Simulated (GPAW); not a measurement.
# La3AlN (Pm-3m) in GPAW: convergence with plane-wave cutoff (eV)

Aim: find how far plane-wave cutoff (eV) must go before the results for La3AlN settle, at PBE. This setting moves, with any that are tied to it; all else stays.

Program: GPAW 26.7.0. These are calculated values, not measurements. Logs are shortened: lines on timing, memory, paths and dates and some standing lists are left out, and cuts for length are marked. The log counts tension as positive stress, the text compression.

### Step 1. Starting point

The structure is cubic, space group Pm-3m (No. 221). The conventional cell has a = 5.098 Å, b = 5.098 Å, c = 5.098 Å, α = 90.00°, β = 90.00°, γ = 90.00°. Around La (site symmetry 4/mmm) lie 2 N at 2.55 Å. Al (site symmetry m-3m) is surrounded by 12 La at 3.60 Å. N (site symmetry m-3m) has 6 La at 2.55 Å as nearest neighbours.

The cell comes from a database or a generator and needn't be the stable form of this composition.

### Step 2. With plane-wave cutoff (eV) 300

run.py

```python
from ase import Atoms
from ase.dft.bandgap import bandgap
from ase.io import write
from ase.units import GPa
from gpaw import GPAW, PW

atoms = Atoms(['La', 'La', 'La', 'Al', 'N'],
              cell=[[5.0975180767, 0.0, 0.0],
                    [0.0, 5.0975180767, 0.0],
                    [0.0, 0.0, 5.0975180767]],
              scaled_positions=[[0.5, 0.0, 0.5],
                                [0.0, 0.5, 0.5],
                                [0.5, 0.5, 0.0],
                                [0.0, 0.0, 0.0],
                                [0.5, 0.5, 0.5]],
              pbc=True)

calc = GPAW(mode=PW(300),
            xc='PBE',
            kpts={'size': (4, 4, 4), 'gamma': True},
            occupations={'name': 'fermi-dirac', 'width': 0.05},
            nbands=47,
            convergence={'density': 1e-05, 'energy': 1e-05},
            maxiter=100,
            txt='gpaw.txt')
atoms.calc = calc
energy = atoms.get_potential_energy()
forces = atoms.get_forces()
stress = atoms.get_stress()
calc.write('gs.gpw')
write('result.traj', atoms)
print(f'Energy: {energy:.6f} eV')
print('Forces (eV/A):')
print(forces.round(4))
print('Stress (GPa):', (stress / GPa).round(3))
print('Fermi level:', round(calc.get_fermi_level(), 4), 'eV')
print(f'Gap: {bandgap(calc)[0]:.4f} eV, direct: {bandgap(calc, direct=True)[0]:.4f} eV')
```

Potentials or basis: GPAW PAW data sets (gpaw-data 1.2.1), pw.

Run with:

```bash
> OMP_NUM_THREADS=1 python run.py
```

Wall time 31 s (1 thread of Arm Neoverse V1, shared host); peak memory 0.18 GiB.

What came out:

* Free energy: -25.0341 eV
* Pressure: -11.0 GPa
* Band gap on the k mesh: none (metal or under the smearing width)

### Step 3. With plane-wave cutoff (eV) 350

run.py, as its differences from that of step 2:

```diff
@@ -17,3 +17,3 @@
 
-calc = GPAW(mode=PW(300),
+calc = GPAW(mode=PW(350),
             xc='PBE',
```

Potentials or basis: GPAW PAW data sets (gpaw-data 1.2.1), pw.

Run with:

```bash
> OMP_NUM_THREADS=1 python run.py
```

It took 36 s on 1 thread of Arm Neoverse V1, shared host; peak memory 0.19 GiB.

What came out:

```yaml
Free_energy: -27.0367 eV
Pressure: -8.5 GPa
Band_gap_on_the_k_mesh: none (metal or under the smearing width)
```

### Step 4. With plane-wave cutoff (eV) 400

run.py, as its differences from that of step 3:

```diff
@@ -17,3 +17,3 @@
 
-calc = GPAW(mode=PW(350),
+calc = GPAW(mode=PW(400),
             xc='PBE',
```

Run with:

```bash
> OMP_NUM_THREADS=1 python run.py
```

It took 40 s on 1 thread of Arm Neoverse V1, shared host; peak memory 0.2 GiB.

What came out:

```yaml
Free_energy: -28.2932 eV
Pressure: -6.1 GPa
Band_gap_on_the_k_mesh: none (metal or under the smearing width)
```

### Step 5. With plane-wave cutoff (eV) 500

run.py, as its differences from that of step 4:

```diff
@@ -17,3 +17,3 @@
 
-calc = GPAW(mode=PW(400),
+calc = GPAW(mode=PW(500),
             xc='PBE',
```

Run with:

```bash
> OMP_NUM_THREADS=1 python run.py
```

Wall time 54 s (1 thread of Arm Neoverse V1, shared host); peak memory 0.23 GiB.

Results:

- Free energy: -29.5432 eV
- Pressure: -2.7 GPa
- Band gap on the k mesh: none (metal or under the smearing width)

### Step 6. With plane-wave cutoff (eV) 600

run.py, as its differences from that of step 5:

```diff
@@ -17,3 +17,3 @@
 
-calc = GPAW(mode=PW(500),
+calc = GPAW(mode=PW(600),
             xc='PBE',
```

Potentials or basis: GPAW PAW data sets (gpaw-data 1.2.1), pw.

Run with:

```bash
> OMP_NUM_THREADS=1 python run.py
```

Run time: 71 s. Hardware: 1 thread of Arm Neoverse V1, shared host; peak memory 0.26 GiB.

It converged, with:

```yaml
Free_energy: -29.9598 eV
Pressure: -1.0 GPa
Band_gap_on_the_k_mesh: none (metal or under the smearing width)
```

### Step 7. With plane-wave cutoff (eV) 700

run.py, as its differences from that of step 6:

```diff
@@ -17,3 +17,3 @@
 
-calc = GPAW(mode=PW(600),
+calc = GPAW(mode=PW(700),
             xc='PBE',
```

Run with:

```bash
> OMP_NUM_THREADS=1 python run.py
```

It took 71 s on 1 thread of Arm Neoverse V1, shared host; peak memory 0.29 GiB.

Results (log left out):

| Quantity | Value |
| --- | --- |
| Free energy | -30.0856 eV |
| Pressure | -0.3 GPa |
| Band gap on the k mesh | none (metal or under the smearing width) |

### Step 8. With plane-wave cutoff (eV) 800

run.py, as its differences from that of step 7:

```diff
@@ -17,3 +17,3 @@
 
-calc = GPAW(mode=PW(700),
+calc = GPAW(mode=PW(800),
             xc='PBE',
```

Run with:

```bash
> OMP_NUM_THREADS=1 python run.py
```

Run time: 1.8 min. Hardware: 1 thread of Arm Neoverse V1, shared host; peak memory 0.33 GiB.

It converged, with:

```yaml
Free_energy: -30.1200 eV
Pressure: -0.1 GPa
Band_gap_on_the_k_mesh: none (metal or under the smearing width)
```

### Step 9. With plane-wave cutoff (eV) 1000

run.py, as its differences from that of step 8:

```diff
@@ -17,3 +17,3 @@
 
-calc = GPAW(mode=PW(800),
+calc = GPAW(mode=PW(1000),
             xc='PBE',
```

Potentials or basis: GPAW PAW data sets (gpaw-data 1.2.1), pw.

Run with:

```bash
> OMP_NUM_THREADS=1 python run.py
```

Wall time 2.3 min (1 thread of Arm Neoverse V1, shared host); peak memory 0.42 GiB.

It converged, with:

```yaml
Free_energy: -30.1301 eV
Pressure: 0.0 GPa
Band_gap_on_the_k_mesh: none (metal or under the smearing width)
```

### Step 10. With plane-wave cutoff (eV) 1200

run.py, as its differences from that of step 9:

```diff
@@ -17,3 +17,3 @@
 
-calc = GPAW(mode=PW(1000),
+calc = GPAW(mode=PW(1200),
             xc='PBE',
```

Potentials or basis: GPAW PAW data sets (gpaw-data 1.2.1), pw.

Run with:

```bash
> OMP_NUM_THREADS=1 python run.py
```

gpaw.txt:

```text
__  _  _
 | _ |_)|_||  |
 |__||  | ||/\| - 26.7.0

Input parameters:
  mode=PW(ecut=1200.0),
  convergence={'density': 1e-05, 'energy': 1e-05},
  kpts=MonkhorstPack(size=(4, 4, 4), gamma=True),
  maxiter=100,
  nbands=47,
  occupations=Occupations(name='fermi-dirac', width=0.05),
  xc=XC(name='PBE')

Diagonalizing LCAO Hamiltonian
Converting LCAO to pw mode
    .------------.
   /|            |
  / |            |
 *  |            |
 |  |            |
 | La    N       |
 |  .--La--------.
 | /     La     /
 |/            /
 Al-----------*

Atoms  # Å, Bohr magnetons
|   | symbol |        x |        y |        z |    initial magnetic moments |
|---|--------|----------|----------|----------|-----------------------------|
| 0 |     La | 2.548759 | 0.000000 | 2.548759 | ( 0.0000,  0.0000,  0.0000) |
| 1 |     La | 0.000000 | 2.548759 | 2.548759 | ( 0.0000,  0.0000,  0.0000) |
| 2 |     La | 2.548759 | 2.548759 | 0.000000 | ( 0.0000,  0.0000,  0.0000) |
| 3 |     Al | 0.000000 | 0.000000 | 0.000000 | ( 0.0000,  0.0000,  0.0000) |
| 4 |      N | 2.548759 | 2.548759 | 2.548759 | ( 0.0000,  0.0000,  0.0000) |

Unit cell  # Å
| periodic |        x |        y |        z |  lengths |    angles |
|----------|----------|----------|----------|----------|-----------|
|      yes | 5.097518 | 0.000000 | 0.000000 | 5.097518 | 90.000000 |
|      yes | 0.000000 | 5.097518 | 0.000000 | 5.097518 | 90.000000 |
|      yes | 0.000000 | 0.000000 | 5.097518 | 5.097518 | 90.000000 |

Number of symmetries: 48
Symmetry operations  # r_c * U_cc + t_c -> r_c
|    | kind |            matrix            |
|----|------|------------------------------|
|  0 |  E   |  1, 0, 0,  0, 1, 0,  0, 0, 1 |
|  1 |  σ   |  1, 0, 0,  0, 1, 0,  0, 0,-1 |
|  2 |  σ   |  1, 0, 0,  0, 0, 1,  0, 1, 0 |
|  3 |  C4  |  1, 0, 0,  0, 0, 1,  0,-1, 0 |
|  4 |  C4  |  1, 0, 0,  0, 0,-1,  0, 1, 0 |
|  5 |  σ   |  1, 0, 0,  0, 0,-1,  0,-1, 0 |
|  6 |  σ   |  1, 0, 0,  0,-1, 0,  0, 0, 1 |
|  7 |  C2  |  1, 0, 0,  0,-1, 0,  0, 0,-1 |
|  8 |  σ   |  0, 1, 0,  1, 0, 0,  0, 0, 1 |
|  9 |  C2  |  0, 1, 0,  1, 0, 0,  0, 0,-1 |
[... 171 lines left out ...]
  SVD Regularization: 0.005
  Good broyden scale: 1.0
  Trust region scale: 1.0
  Backstep threshold: 4.0
  History deletion threshold: 6.0
  Fourier metric: weight=20.0, sigma=0.015

occupation numbers:
  Fermi-Dirac:
    width: 0.0500  # eV

poisson solver:
  ecut: 9600.0  # eV

xc functional:
  name: PBE with 2 nearest neighbor stencil

convergence criteria:
[... 6 lines left out ...]
|iter     | |      energy | eigst |  dens |
|---------|-|-------------|-------|-------|
|iter:   1| |  -32.970327 | +0.32 |       |
|iter:   2| |  -31.978857 | -0.67 | -1.05 |
|iter:   3| |  -30.119401 | +0.11 | -1.10 |
|iter:   4| |  -30.111310 | -1.05 | -1.55 |
|iter:   5| |  -30.122139 | -1.72 | -1.75 |
|iter:   6| |  -30.120457 | -2.67 | -2.33 |
|iter:   7| |  -30.120671 | -3.31 | -2.76 |
|iter:   8| |  -30.120724c| -4.17 | -3.19 |
|iter:   9| |  -30.120730c| -4.84 | -3.73 |
|iter:  10| |  -30.120731c| -5.59 | -4.42 |
|iter:  11| |  -30.120732c| -5.97 | -4.90 |
|iter:  12| |  -30.120732c| -6.60 | -5.14c|
|iter:  13| |  -30.120732c| -6.90 | -5.88c|
|iter:  14| |  -30.120732c| -7.35 | -6.06c|
|iter:  15| |  -30.120732c| -7.61c| -6.32c|

Converged in 15 steps
Energy contributions relative to reference atoms: (reference = -701424.512933)

Energy contributions:
  Kinetic:          43.966513
  Coulomb:         -34.713748
  Zero:             -1.269786
  External:          0.000000
  Xc:              -38.092437
  Entropy:          -0.022549
  Spinorbit:         0.000000
  ----------------------------
  Free energy:     -30.132006
  Extrapolated:    -30.120732

dipole moment: (-41.390108, -41.390108, -41.390108)  # |e|*Ang

Fermi level: 9.236
Eigenvalues  # (at kpt = [0.000, 0.000, 0.000])
| band index |      eig [eV] | occ [0-2] |
|------------|---------------|-----------|
|          0 |       -23.454 |     2.000 |
|        ... |               |           |
|         14 |         7.756 |     2.000 |
|         15 |         7.756 |     2.000 |
|         16 |         7.756 |     2.000 |
|         17 |         8.316 |     2.000 |
|         18 |         8.316 |     2.000 |
|         19 |         8.411 |     2.000 |
[... 8 lines left out ...]
|         28 |        11.404 |     0.000 |
|         29 |        11.612 |     0.000 |
|        ... |               |           |
|         46 |        12.887 |     0.000 |

No gap
No difference between direct/indirect transitions

Forces  # eV/Ang
|        x |        y |        z |
|----------|----------|----------|
| -0.00000 |  0.00000 |  0.00000 |  # La   0
|  0.00000 |  0.00000 |  0.00000 |  # La   1
| -0.00000 | -0.00000 |  0.00000 |  # La   2
|  0.00000 |  0.00000 |  0.00000 |  # Al   3
| -0.00000 | -0.00000 | -0.00000 |  # N    4

Stress tensor  # eV/Ang^3
|         x |         y |         z |
|-----------|-----------|-----------|
| -0.000279 | -0.000000 |  0.000000 |
| -0.000000 | -0.000279 |  0.000000 |
|  0.000000 |  0.000000 | -0.000279 |

# Writing to gs.gpw (mode='')
```

stdout:

```text
Energy: -30.120732 eV
Forces (eV/A):
[[-0.  0.  0.]
 [ 0.  0.  0.]
 [-0. -0.  0.]
 [ 0.  0.  0.]
 [-0. -0. -0.]]
Stress (GPa): [-0.045 -0.045 -0.045  0.     0.    -0.   ]
Fermi level: 9.2362 eV
Gap: 0.0000 eV, direct: 0.0000 eV
```

It took 2.9 min on 1 thread of Arm Neoverse V1, shared host; peak memory 0.47 GiB.

Results:

```
Free energy            : -30.1320 eV
Pressure               : 0.0 GPa
Band gap on the k mesh : none (metal or under the smearing width)
```

### Step 11. The series at a glance

```tsv
plane-wave cutoff (eV)	energy less the tightest run, at zero smearing (meV/atom)	pressure (GPa)	SCF cycles	CPU time (s)	peak memory (GiB)
300	1019.73	-11.00	14	31	0.18
350	619.14	-8.47	14	36	0.19
400	367.81	-6.13	15	40	0.2
500	117.77	-2.70	15	54	0.23
600	34.44	-0.97	15	71	0.26
700	9.29	-0.30	15	71	0.29
800	2.40	-0.05	15	110	0.33
1000	0.39	0.04	15	140	0.42
1200	0.00	0.04	15	170	0.47
```

Against the tightest run, the energy stays within 1 meV/atom from 1000 on; the pressure stays within 0.1 GPa from 800 on. The tightest run that finished is the yardstick and may itself not be fully converged.

Caveats: one-centre terms of the f shell are cut off.
